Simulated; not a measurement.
All-electron card of LaSb

```xyz
2
Lattice="4.1705 0.0000 0.0000 0.0000 4.1705 0.0000 0.0000 0.0000 3.5037" Properties=species:S:1:pos:R:3 pbc="T T T"
La    0.0000    0.0000    0.0000
Sb    2.0852    2.0852    1.7519
```

Atom numbers follow the list: La1, Sb2.

The conventional cell has a = 4.170 Å, b = 4.170 Å, c = 3.504 Å, α = 90.00°, β = 90.00°, γ = 90.00°. Around La (atom 1) lie 8 Sb at 3.43 Å and 2 La at 3.50 Å. Sb (atom 2) is surrounded by 8 La at 3.43 Å and 2 Sb at 3.50 Å.

The cell is the one relaxed in the Materials Project (mp-10177), not relaxed further here; entries there can be hypothetical.

Spin–orbit coupling is left out, though it moves levels of the heavy atoms by tenths of an eV or more.

Methods: DFT, r2SCAN, all-electron LAPW, scalar-relativistic; DFT, r2SCAN, PAW with the program's default frozen-core files, scalar-relativistic.

For LAPW: a Γ-centred 9×9×10 k mesh, Fermi–Dirac smearing of 0.08 eV, basis error target 1 meV/atom, no spin polarisation. PAW takes a cutoff of 500 eV at this cell (files made with PBE, cores remade for this functional). The runs share mesh, smearing and spin set-up. Values come from LAPW unless marked.

- Band gap: none: bands cross the Fermi level, a metal
- Pressure at this cell: 0.14 GPa
- Bader charges (from the PAW run): La1 +1.31, Sb2 -1.31 e
- Stress xx, yy, zz (compression positive): 0.70, 0.70, -0.97 GPa
- Volume per atom: 30.47 Å³

Task: Predict this quantity. Density of states at the Fermi level (0.2 eV bin).

Result: 0.40 states/eV per cell.

Task: Predict this quantity. Löwdin charges (with 0.04 e of the cell spilling out of the atomic basis, so their sizes and signs hang on that basis).

Result: La1 0.29, Sb2 -0.25 e.

Of two timed runs behind this (inputs of 2 atoms), the shorter took 32 s of wall time and the longer 41 s, on one thread (processor not recorded). The program was a development build.
